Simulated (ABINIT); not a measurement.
Wanted: the native input for an ABINIT 10.8.3 (patched build) run.

```yaml
Task: band structure
Functional: PBE
Potentials_or_basis: PseudoDojo NC SR PBE v0.4.1 standard
Cutoff: 925 eV
k_mesh: 8 × 8 × 8
Occupations: fermi-dirac, width 0.05 eV
Spin: no spin polarisation
```

The system is PIr2.

```xyz
3
Lattice="0.0000 2.7675 2.7675 2.7675 0.0000 2.7675 2.7675 2.7675 0.0000" Properties=species:S:1:pos:R:3 pbc="T T T"
Ir    4.1513    4.1513    4.1513
Ir    1.3838    1.3838    1.3838
P     0.0000    0.0000    0.0000
```

One way to write it, as run:

run.abi

```
# Datasets: ground state, then fixed potential
ndtset 2

# Pseudopotentials
pp_dirpath "./"
pseudos "Ir.upf, P.upf"

# Structure
acell 3*1.0 Angstrom
rprim
     0.0000000000     2.7675000000     2.7675000000
     2.7675000000     0.0000000000     2.7675000000
     2.7675000000     2.7675000000     0.0000000000
ntypat 2
znucl 77 15
natom 3
typat 1 1 2
xred
     0.7500000000     0.7500000000     0.7500000000
     0.2500000000     0.2500000000     0.2500000000
     0.0000000000     0.0000000000     0.0000000000

# Plane-wave basis
ecut 34.0

# Exchange and correlation
ixc 11

# Bands and occupations
occopt 3
tsmear 0.05 eV

# SCF cycle
nstep 100

# Output
iomode 3
prtwf 0
prteig 0
prtebands 0
prtden1 1
prtvha1 1
prtvclmb1 1
prtpot1 1
prtelf1 1

# Dataset 1
kptopt1 1
ngkpt1 8 8 8
nshiftk1 1
shiftk1 0.0 0.0 0.0
nband1 24
tolvrs1 1.0e-10

# Dataset 2: bands along G-X-W-K-G-L-U-W-L-K
iscf2 -2
getden2 1
nband2 28
nbdbuf2 2
tolwfr2 1.0e-12
kptopt2 -9
ndivsm2 8
prteig2 1
prtvol2 -3
kptbounds2
     0.0000000000     0.0000000000     0.0000000000
     0.5000000000     0.0000000000     0.5000000000
     0.5000000000     0.2500000000     0.7500000000
     0.3750000000     0.3750000000     0.7500000000
     0.0000000000     0.0000000000     0.0000000000
     0.5000000000     0.5000000000     0.5000000000
     0.6250000000     0.2500000000     0.6250000000
     0.5000000000     0.2500000000     0.7500000000
     0.5000000000     0.5000000000     0.5000000000
     0.3750000000     0.3750000000     0.7500000000
```

Potentials or basis: PseudoDojo NC SR PBE v0.4.1 standard.

Run with:

```bash
$ abinit run.abi > log 2>&1
```

It gave:

```
Pressure                                              : 8.1 GPa
Band gap on the k mesh                                : none (metal or under the smearing width)
Valence electrons inside the program's atomic spheres : Ir 13.44; P 2.88
```

Caveat: spin-orbit coupling is left out, which moves the levels of the heavy elements.

It took 7.2 min on 1 thread of Arm Neoverse V1, with other jobs on the host, peak memory 0.23 GiB.
